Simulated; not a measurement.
# Nb (Im-3m): notebook

One crystal, Nb, is run at these levels: r2SCAN, BPBE, PBE; tasks: elastic constants, band structure, single point, equation of state.

Everything below comes from runs of the program. Logs are shortened: lines on timing, memory, paths and dates and some standing lists are left out, and cuts for length are marked.

**The experiment to reproduce.**

“Pressure effects on the electronic structure and superconductivity of (TaNb)0.67(HfZrTi)0.33 high entropy alloy”, 2019, arxiv:1910.08312 quotes, for a bulk crystal of Nb: bulk modulus 169 GPa.

The runs below are set against these values where they give the same quantity.

## 1. Starting point

The structure is cubic, space group Im-3m (No. 229). The conventional cell has a = 3.328 Å, b = 3.328 Å, c = 3.328 Å, α = 90.00°, β = 90.00°, γ = 90.00°. Nb (site symmetry m-3m) has 8 Nb at 2.88 Å as nearest neighbours.

## 2. Elastic constants, r2SCAN

Input file input.yaml:

```yaml
crystal:
  lattice:
    - [-1.66395, 1.66395, 1.66395]
    - [1.66395, -1.66395, 1.66395]
    - [1.66395, 1.66395, -1.66395]
  atoms:
    - { symbol: Nb, position: [0.0, 0.0, 0.0] }
hamiltonian:
  xc: r2scan
  pseudopotentials: { kind: paw }
kpoints:
  mp_grid: { grid: [9, 9, 9] }
scf:
  occupations: { method: fermi_dirac, width: 0.05 }
output:
  forces: true
  stress: true
elastic:
  mode: clamped_ion
  stencil: two_point
```

Potentials or basis: built-in PAW.

The run is started by

```console
$ dft run input.yaml --threads 2 --pin off --max-ram 5120MiB --backend cpu --events-out ev --progress --plain --runs-dir out
```

What it wrote:

```text
Warning: RAYON_NUM_THREADS=2 ignored (pool sized by the plan → 2); use --threads N
Engine: dft, x86_64-unknown-linux-gnu
Pseudopotentials: kind: paw
Pseudopotential: Nb, paw, valence charge 13, recommended cutoff 500 eV (meta_gga), Nb.paw
Functional definition: r2SCAN
  parameter k0 = 0.174
  parameter k1 = 0.065
  parameter a1 = 4.9479
  exchange = r2scan_x(k0 = k0, k1 = k1, a1 = a1)
  correlation = r2scan_c
Crystal: 1 atoms, lattice volume = 18.428 Å³
Basis set: ecut = 500 eV, 459 PW (Γ), exchange–correlation on 96×96×96 points (64 copies of the dense FFT grid, shifted against one another)
Bands: 11, of which v1, the nominal top of the filled ones, is band 7 counted from 1 (6 counted from 0)
Symmetry: 48 space group operations
Space group: Im-3m (ITA 229), of the structure as read, at distance tolerance 2.6e-5 Å
k-points: 35 of 729
Non-local potential: Nb, projectors of the file, l = 0: 3, l = 1: 2, l = 2: 2, l = 3: 1
PAW form: soft (Blöchl's): semilocal exchange-correlation on the pseudo side does not see the compensation charge
PAW frozen core: Nb, regenerated for the run's functional (the file was generated under x = pbe(κ = 0.804, μ = 0.2195149727645171), c = pbe(β = 0.06672455060314922))
PAW one-centre angular grid: Nb, 590 points (default); XC on 160 Gauss nodes
Initial density: superposition of atomic densities (neutral atoms: chi_scale 0, normalization atom), corrected by the library's trained network
Initial wavefunctions: pseudopotential atomic-orbital guess
Functional: x = r2scan, c = r2scan; τ floored in thin density (d = 2e-4 eV/Å³)
SCF iter   1: F=—  HF=-4563.641685 eV  |F-HF|=—  |Δ(HF+E_count)|=         —  Δρ=1.02e-2  dr2=1.49e-2  dr2_τ=9.43e-3  ethr=1.77e-3  ⟨swp⟩=5.5  Hψ=2369  notcnv=0
preconditioner: auto → none  [metal: Δε(μ)=0.039 eV  Ē_g=7.891 eV  σ=0.050 eV  W_gap=0.19  n_scr=0 (ndim 8)  ℏωp=19.3 eV  f_vac=0.000  D(μ)=1.33/eV (n_scr^D=12)]
SCF iter   2: F=—  HF=-4563.638681 eV  |F-HF|=—  |Δ(HF+E_count)|=   3.00e-3  Δρ=3.43e-3  dr2=6.50e-4  dr2_τ=5.92e-4  ethr=1.15e-4  ⟨swp⟩=2.9  Hψ=986  notcnv=0  defer=5
SCF iter   3: F=—  HF=-4563.639008 eV  |F-HF|=—  |Δ(HF+E_count)|=   3.27e-4  Δρ=1.35e-3  dr2=9.30e-5  dr2_τ=1.86e-5  ethr=5.00e-6  ⟨swp⟩=1.7  Hψ=467  notcnv=0  defer=5
SCF iter   4: F=—  HF=-4563.639090 eV  |F-HF|=—  |Δ(HF+E_count)|=   8.19e-5  Δρ=7.08e-5  dr2=4.73e-7  dr2_τ=5.47e-8  ethr=7.16e-7  ⟨swp⟩=2.6  Hψ=551  notcnv=0  defer=5
SCF iter   5: F=—  HF=-4563.639089 eV  |F-HF|=—  |Δ(HF+E_count)|=   3.93e-7  Δρ=1.82e-5  dr2=3.22e-8  dr2_τ=2.22e-8  ethr=3.64e-9  ⟨swp⟩=2.0  Hψ=604  notcnv=0  defer=5
SCF iter   6: F=—  HF=-4563.639089 eV  |F-HF|=—  |Δ(HF+E_count)|=   1.33e-9  Δρ=3.36e-6  dr2=1.04e-9  dr2_τ=1.28e-10  ethr=2.47e-10  ⟨swp⟩=3.0  Hψ=624  notcnv=0  defer=5
SCF iter   7: F=—  HF=-4563.639089 eV  |F-HF|=—  |Δ(HF+E_count)|=  1.86e-10  Δρ=3.50e-7  dr2=1.00e-11  dr2_τ=1.38e-12  ethr=8.02e-12  ⟨swp⟩=3.0  Hψ=609  notcnv=0  defer=5
SCF iter   8: F=-4563.639089 eV  HF=-4563.639089 eV  |F-HF|=3.64e-12  |Δ(HF+E_count)|=  2.73e-12  Δρ=2.39e-8  dr2=4.42e-14  dr2_τ=8.79e-15  ethr=1.00e-12  ⟨swp⟩=3.4  Hψ=1646  notcnv=0
SCF 1 converged in 8 iterations: F = -4563.639089 eV  dr2 = 4.42e-14
Initial density: handed on by an earlier stage of this run
Initial wavefunctions: those handed on with the density
iter 1 solved again at ethr=1.00e-12 eV; its pass at ethr=3.10e-3 eV (dr2=6.81e-14 eV) is discarded
SCF iter   1: F=—  HF=-4563.639089 eV  |F-HF|=—  |Δ(HF+E_count)|=         —  Δρ=2.40e-8  dr2=4.47e-14  dr2_τ=8.89e-15  ethr=1.00e-12  ⟨swp⟩=1.0  Hψ=2480  notcnv=0
preconditioner: auto → none  [metal: Δε(μ)=0.037 eV  Ē_g=7.859 eV  σ=0.050 eV  W_gap=0.18  n_scr=0 (ndim 8)  ℏωp=19.3 eV  f_vac=0.000  D(μ)=1.36/eV (n_scr^D=12)]
SCF iter   2: F=-4563.639089 eV  HF=-4563.639089 eV  |F-HF|=1.82e-12  |Δ(HF+E_count)|=    0.00e0  Δρ=1.08e-8  dr2=9.40e-15  dr2_τ=2.11e-15  ethr=1.00e-12  ⟨swp⟩=4.0  Hψ=1181  notcnv=0
SCF 2 converged in 2 iterations: F = -4563.639089 eV  dr2 = 9.40e-15
Crystal: 1 atoms, lattice volume = 18.391 Å³
Symmetry: 16 space group operations
k-points: 75 of 729
iter 1 solved again at ethr=1.17e-8 eV; its pass at ethr=3.10e-3 eV (dr2=1.53e-6 eV) is discarded
SCF iter   1: F=—  HF=-4563.639815 eV  |F-HF|=—  |Δ(HF+E_count)|=         —  Δρ=1.33e-4  dr2=1.42e-6  dr2_τ=8.92e-5  ethr=1.17e-8  ⟨swp⟩=3.0  Hψ=6259  notcnv=0  defer=10
preconditioner: auto → none  [metal: Δε(μ)=0.030 eV  Ē_g=7.875 eV  σ=0.050 eV  W_gap=0.15  n_scr=0 (ndim 8)  ℏωp=19.4 eV  f_vac=0.000  D(μ)=1.37/eV (n_scr^D=12)]
SCF iter   2: F=—  HF=-4563.639961 eV  |F-HF|=—  |Δ(HF+E_count)|=   1.46e-4  Δρ=1.32e-4  dr2=1.50e-6  dr2_τ=1.36e-7  ethr=1.09e-8  ⟨swp⟩=2.0  Hψ=1321  notcnv=0  defer=10
SCF iter   3: F=—  HF=-4563.639963 eV  |F-HF|=—  |Δ(HF+E_count)|=   1.10e-6  Δρ=6.72e-5  dr2=3.62e-7  dr2_τ=2.80e-8  ethr=1.09e-8  ⟨swp⟩=2.0  Hψ=1177  notcnv=0  defer=10
SCF iter   4: F=—  HF=-4563.639963 eV  |F-HF|=—  |Δ(HF+E_count)|=   3.92e-7  Δρ=4.57e-6  dr2=4.08e-9  dr2_τ=1.65e-9  ethr=2.79e-9  ⟨swp⟩=2.1  Hψ=1218  notcnv=0  defer=10
SCF iter   5: F=—  HF=-4563.639963 eV  |F-HF|=—  |Δ(HF+E_count)|=  8.46e-10  Δρ=2.30e-6  dr2=7.12e-10  dr2_τ=9.41e-11  ethr=3.14e-11  ⟨swp⟩=2.1  Hψ=1224  notcnv=0  defer=10
SCF iter   6: F=—  HF=-4563.639963 eV  |F-HF|=—  |Δ(HF+E_count)|=  1.08e-10  Δρ=7.56e-7  dr2=7.04e-11  dr2_τ=4.66e-12  ethr=5.47e-12  ⟨swp⟩=2.9  Hψ=1318  notcnv=0  defer=10
SCF iter   7: F=—  HF=-4563.639963 eV  |F-HF|=—  |Δ(HF+E_count)|=  3.73e-11  Δρ=1.64e-7  dr2=3.29e-12  dr2_τ=2.31e-13  ethr=5.42e-13 (applied; sched 1.00e-12)  ⟨swp⟩=2.8  Hψ=1304  notcnv=0  defer=10
SCF iter   8: F=—  HF=-4563.639963 eV  |F-HF|=—  |Δ(HF+E_count)|=  2.73e-12  Δρ=6.08e-8  dr2=4.55e-13  dr2_τ=3.31e-14  ethr=2.53e-14 (applied; sched 1.00e-12)  ⟨swp⟩=2.6  Hψ=1260  notcnv=0  defer=10
SCF iter   9: F=-4563.639963 eV  HF=-4563.639963 eV  |F-HF|=9.09e-13  |Δ(HF+E_count)|=  9.09e-13  Δρ=1.43e-8  dr2=2.59e-14  dr2_τ=1.82e-15  ethr=1.00e-12  ⟨swp⟩=4.0  Hψ=2458  notcnv=0
SCF 3 converged in 9 iterations: F = -4563.639963 eV  dr2 = 2.59e-14
Crystal: 1 atoms, lattice volume = 18.465 Å³
iter 1 solved again at ethr=6.93e-12 eV; its pass at ethr=3.10e-3 eV (dr2=9.01e-10 eV) is discarded
SCF iter   1: F=—  HF=-4563.638082 eV  |F-HF|=—  |Δ(HF+E_count)|=         —  Δρ=4.90e-6  dr2=9.74e-10  dr2_τ=4.55e-9  ethr=6.93e-12  ⟨swp⟩=2.8  Hψ=6175  notcnv=0  defer=7
preconditioner: auto → none  [metal: Δε(μ)=0.027 eV  Ē_g=7.843 eV  σ=0.050 eV  W_gap=0.13  n_scr=0 (ndim 8)  ℏωp=19.3 eV  f_vac=0.000  D(μ)=1.36/eV (n_scr^D=12)]
SCF iter   2: F=—  HF=-4563.638082 eV  |F-HF|=—  |Δ(HF+E_count)|=   9.57e-9  Δρ=2.32e-6  dr2=2.12e-10  dr2_τ=1.79e-10  ethr=6.93e-12  ⟨swp⟩=2.0  Hψ=1302  notcnv=0  defer=7
SCF iter   3: F=—  HF=-4563.638082 eV  |F-HF|=—  |Δ(HF+E_count)|=  1.75e-10  Δρ=6.16e-7  dr2=1.37e-11  dr2_τ=8.75e-12  ethr=1.63e-12  ⟨swp⟩=2.4  Hψ=1206  notcnv=0  defer=7
SCF iter   4: F=—  HF=-4563.638082 eV  |F-HF|=—  |Δ(HF+E_count)|=  9.09e-12  Δρ=1.11e-7  dr2=1.37e-12  dr2_τ=1.40e-13  ethr=1.06e-13 (applied; sched 1.00e-12)  ⟨swp⟩=2.0  Hψ=1296  notcnv=0  defer=10
SCF iter   5: F=—  HF=-4563.638082 eV  |F-HF|=—  |Δ(HF+E_count)|=  9.09e-13  Δρ=3.20e-8  dr2=1.50e-13  dr2_τ=6.21e-15  ethr=1.05e-14 (applied; sched 1.00e-12)  ⟨swp⟩=2.0  Hψ=1255  notcnv=0  defer=10
SCF iter   6: F=-4563.638082 eV  HF=-4563.638082 eV  |F-HF|=9.09e-13  |Δ(HF+E_count)|=    0.00e0  Δρ=4.81e-9  dr2=3.61e-15  dr2_τ=8.85e-16  ethr=1.00e-12  ⟨swp⟩=4.0  Hψ=2267  notcnv=0
SCF 4 converged in 6 iterations: F = -4563.638082 eV  dr2 = 3.61e-15
Symmetry: 8 space group operations
k-points: 125 of 729
iter 1 solved again at ethr=4.32e-8 eV; its pass at ethr=3.10e-3 eV (dr2=5.62e-6 eV) is discarded
SCF iter   1: F=—  HF=-4563.639046 eV  |F-HF|=—  |Δ(HF+E_count)|=         —  Δρ=2.63e-4  dr2=9.56e-6  dr2_τ=3.28e-5  ethr=4.32e-8  ⟨swp⟩=2.2  Hψ=9800  notcnv=0  defer=13
preconditioner: auto → none  [metal: Δε(μ)=0.023 eV  Ē_g=7.859 eV  σ=0.050 eV  W_gap=0.12  n_scr=0 (ndim 8)  ℏωp=19.3 eV  f_vac=0.000  D(μ)=1.36/eV (n_scr^D=12)]
SCF iter   2: F=—  HF=-4563.639081 eV  |F-HF|=—  |Δ(HF+E_count)|=   3.56e-5  Δρ=1.17e-4  dr2=7.97e-7  dr2_τ=2.28e-7  ethr=4.32e-8  ⟨swp⟩=2.0  Hψ=2042  notcnv=0  defer=13
SCF iter   3: F=—  HF=-4563.639083 eV  |F-HF|=—  |Δ(HF+E_count)|=   1.90e-6  Δρ=6.96e-5  dr2=2.66e-7  dr2_τ=1.18e-8  ethr=6.13e-9  ⟨swp⟩=1.0  Hψ=1362  notcnv=0  defer=13
SCF iter   4: F=—  HF=-4563.639084 eV  |F-HF|=—  |Δ(HF+E_count)|=   3.38e-7  Δρ=7.18e-6  dr2=4.01e-9  dr2_τ=2.13e-10  ethr=2.04e-9  ⟨swp⟩=2.5  Hψ=2089  notcnv=0  defer=13
SCF iter   5: F=—  HF=-4563.639084 eV  |F-HF|=—  |Δ(HF+E_count)|=   2.36e-9  Δρ=1.40e-6  dr2=4.12e-10  dr2_τ=1.06e-11  ethr=3.08e-11  ⟨swp⟩=2.6  Hψ=2006  notcnv=0  defer=13
SCF iter   6: F=—  HF=-4563.639084 eV  |F-HF|=—  |Δ(HF+E_count)|=  1.82e-11  Δρ=3.29e-7  dr2=2.31e-11  dr2_τ=7.46e-13  ethr=3.17e-12  ⟨swp⟩=1.8  Hψ=1771  notcnv=0  defer=13
SCF iter   7: F=—  HF=-4563.639084 eV  |F-HF|=—  |Δ(HF+E_count)|=  9.09e-13  Δρ=7.49e-8  dr2=1.17e-12  dr2_τ=8.70e-14  ethr=1.77e-13 (applied; sched 1.00e-12)  ⟨swp⟩=2.0  Hψ=2053  notcnv=0  defer=13
SCF iter   8: F=-4563.639084 eV  HF=-4563.639084 eV  |F-HF|=3.64e-12  |Δ(HF+E_count)|=  2.73e-12  Δρ=2.05e-8  dr2=8.14e-14  dr2_τ=4.41e-15  ethr=1.00e-12  ⟨swp⟩=4.0  Hψ=4176  notcnv=0
SCF 5 converged in 8 iterations: F = -4563.639084 eV  dr2 = 8.14e-14
iter 1 solved again at ethr=4.46e-11 eV; its pass at ethr=3.10e-3 eV (dr2=5.80e-9 eV) is discarded
SCF iter   1: F=—  HF=-4563.639084 eV  |F-HF|=—  |Δ(HF+E_count)|=         —  Δρ=6.59e-6  dr2=5.79e-9  dr2_τ=1.59e-9  ethr=4.46e-11  ⟨swp⟩=1.9  Hψ=9446  notcnv=0  defer=11
preconditioner: auto → none  [metal: Δε(μ)=0.021 eV  Ē_g=7.859 eV  σ=0.050 eV  W_gap=0.10  n_scr=0 (ndim 8)  ℏωp=19.3 eV  f_vac=0.000  D(μ)=1.36/eV (n_scr^D=12)]
SCF iter   2: F=—  HF=-4563.639084 eV  |F-HF|=—  |Δ(HF+E_count)|=  7.46e-11  Δρ=3.02e-6  dr2=8.65e-10  dr2_τ=1.91e-10  ethr=4.46e-11  ⟨swp⟩=2.0  Hψ=1853  notcnv=0  defer=11
SCF iter   3: F=—  HF=-4563.639084 eV  |F-HF|=—  |Δ(HF+E_count)|=  2.16e-10  Δρ=6.33e-7  dr2=3.71e-11  dr2_τ=9.24e-12  ethr=6.65e-12  ⟨swp⟩=1.8  Hψ=1827  notcnv=0  defer=11
SCF iter   4: F=—  HF=-4563.639084 eV  |F-HF|=—  |Δ(HF+E_count)|=  2.09e-11  Δρ=1.21e-7  dr2=1.14e-12  dr2_τ=1.98e-13  ethr=2.85e-13 (applied; sched 1.00e-12)  ⟨swp⟩=2.6  Hψ=2021  notcnv=0  defer=13
SCF iter   5: F=-4563.639084 eV  HF=-4563.639084 eV  |F-HF|=2.73e-12  |Δ(HF+E_count)|=    0.00e0  Δρ=1.67e-8  dr2=1.93e-14  dr2_τ=5.64e-15  ethr=1.00e-12  ⟨swp⟩=4.6  Hψ=4409  notcnv=0
SCF 6 converged in 5 iterations: F = -4563.639084 eV  dr2 = 1.93e-14
SCF converged after 2 iterations
Free energy (F): -4563.639089 eV
Harris-Foulkes:  -4563.639089 eV  (|F-HF|=1.82e-12)
Internal energy: -4563.628009 eV  (E = F + TS)
E sigma→0 (E₀):  -4563.633549 eV
Entropy (-TS):   -0.011080 eV (-11.080 meV/atom)
Fermi energy:    17.273174 eV
--- Per-component energies (eV) ---
  E_band       = -84.507693
  E_kinetic    = 393.282488
  E_local      = -704.318292  (includes V_loc(G=0)·N_el)
  E_nonlocal   = 119.399203
  E_hartree    = 218.378950
  E_xc         = -169.398983
  E_vxc        = -236.373921  (∫ρ·V_xc dr)
  E_paw        = -3090.176995  (= ΣΔE_a)
  E_vpaw       = -108.157036  (= ΣTr[D̂ρ^β])
  E_aug_tail   = 0.000004  (compensation charges beyond the density's cutoff)
  E_vtau       = 14.901961  (kinetic-family band-sum trace: ∫τ·v_τ [+ j·A + Jᵃ·Aᵃ] dr)
  E_ewald      = -1330.601953
  E_core_change = -0.192431  (= ΣΔE_core)
  E_smearing   = -0.011080  (= −TS)
  E_closure    = 0.000000  (closes the sum)
  Σ components = -4563.639089   (vs F -4563.639089, Δ=0.00e0)
--- Forces (eV/Å), atoms counted from 1 ---
  atom   1  Nb     0.00000000    -0.00000000     0.00000000
  max |Σ_I F_I| component: 3.16e-30 eV/Å
--- Stress (GPa, compression-positive) ---
       -4.087766      -0.000000      -0.000000
        0.000000      -4.087766       0.000000
        0.000000      -0.000000      -4.087766
  P = ⅓ Tr σ = -4.0878 GPa (-40.878 kbar)
--- Band table (eV; the first three rows and the last of 35) ---
  k-point 0: bands = ["-38.9037", "-13.4927", "-13.4927", "-13.4927", "11.0405", "17.7196", "17.7196", "17.7196", "20.7637", "20.7637", "31.9607"]
  k-point 1: bands = ["-38.8753", "-13.6614", "-13.5437", "-13.4941", "11.5470", "17.4119", "17.6150", "18.2084", "20.3603", "20.7676", "32.3266"]
  k-point 2: bands = ["-38.8030", "-14.0741", "-13.6709", "-13.4977", "12.7612", "16.7263", "17.2242", "19.5959", "20.1471", "20.8590", "32.3528"]
  k-point 34: bands = ["-38.4957", "-14.4141", "-14.3824", "-14.3824", "13.6589", "13.7310", "22.1280", "22.1280", "22.7421", "25.9333", "27.7118"]
--- Elastic constants: 2 strain directions × 2 members + reference (group order 48) ---
  dense FFT box of the reference and of every strained cell: 24×24×24
  strains applied: 11, 23; error gains: componentwise 1.00 (the most a stress slope's error grows in a printed constant), spectral 1.73 (1 for all six strains in a standard setting)
  C = ∂σ_k/∂η_j (tension-positive GPa; Voigt order 11 22 33 23 13 12):
       265.661    112.149    112.149      0.000      0.000      0.000
       112.149    265.661    112.149     -0.000      0.000      0.000
       112.149    112.149    265.661     -0.000      0.000      0.000
         0.000      0.000      0.000      7.092      0.000     -0.000
        -0.000      0.000      0.000     -0.000      7.092     -0.000
         0.000     -0.000      0.000     -0.000     -0.000      7.092
  reference stress σ⁰ (GPa):      4.088      4.088      4.088     -0.000      0.000      0.000
  C* (energy form; C + prestress term) asymmetry max|C*_kj − C*_jk| = 1.421e-14 GPa — a small one proves nothing (zero by symmetry where the batch's group is 432, −43m or m−3m); a large one is finite-difference/SCF noise where every solve meets its electron count
  moduli (Voigt/Reuss/Hill, GPa): K = 163.32/163.32/163.32   G = 34.96/11.13/23.05   E = 66.03   ν = 0.433
  mechanically stable: yes (min eigenvalue of sym C = 7.09 GPa)
  strain η (Voigt 11):  stress-route row diagonal C_11 = 265.66 GPa, energy-path curvature d²(F+E_count+ΔE)/dδ²/Ω₀ = 265.73 GPa
         δ    σ_11 (GPa)             F (eV)   n_scf  n_hpsi   n_pw
    -2.000e-3       3.5545       -4563.6399629       9   18537    477
     2.000e-3       4.6172       -4563.6380822       6   14503    479
  strain η (Voigt 23):  stress-route row diagonal C_44 = 7.09 GPa, energy-path curvature d²(F+E_count+ΔE)/dδ²/Ω₀ = 5.06 GPa
         δ    σ_23 (GPa)             F (eV)   n_scf  n_hpsi   n_pw
    -2.000e-3      -0.0142       -4563.6390835       8   26977    477
     2.000e-3       0.0142       -4563.6390835       5   21230    477
```

Run time: 3.7 s. Hardware: 2 threads of Intel Xeon 6975P-C (Granite Rapids), shared host; peak memory 0.44 GiB.

Results:

```
Free energy                     : -4563.6391 eV
Pressure                        : -4.1 GPa
Band gap on the k mesh          : none (metal or under the smearing width)
Elastic constants C11, C12, C44 : 266, 112, 7 GPa
Voigt bulk modulus              : 163 GPa
```

Levels at points of the mesh, in eV from the Fermi level:
```tsv
k point	band 3	band 4	band 5	band 6	band 7	band 8	band 9	band 10
(0.00, 0.00, 0.00)	-30.77	-30.77	-6.23	0.45	0.45	0.45	3.49	3.49
```

Elastic tensor in Voigt notation (GPa, in the Cartesian axes of the cell as first typed):
```
266 112 112   0   0   0
112 266 112   0   0   0
112 112 266   0   0   0
  0   0   0   7   0   0
  0   0   0   0   7   0
  0   0   0   0   0   7
```

Caveat: the cell is more than 3 GPa from zero pressure, which shifts response properties; elastic constants of metals need much finer meshes, so these are rough; the PAW data sets come from PBE, with cores solved anew for the run's functional, which leaves a small shift of forces and pressure.

(Part 1 of 2 ends here.)
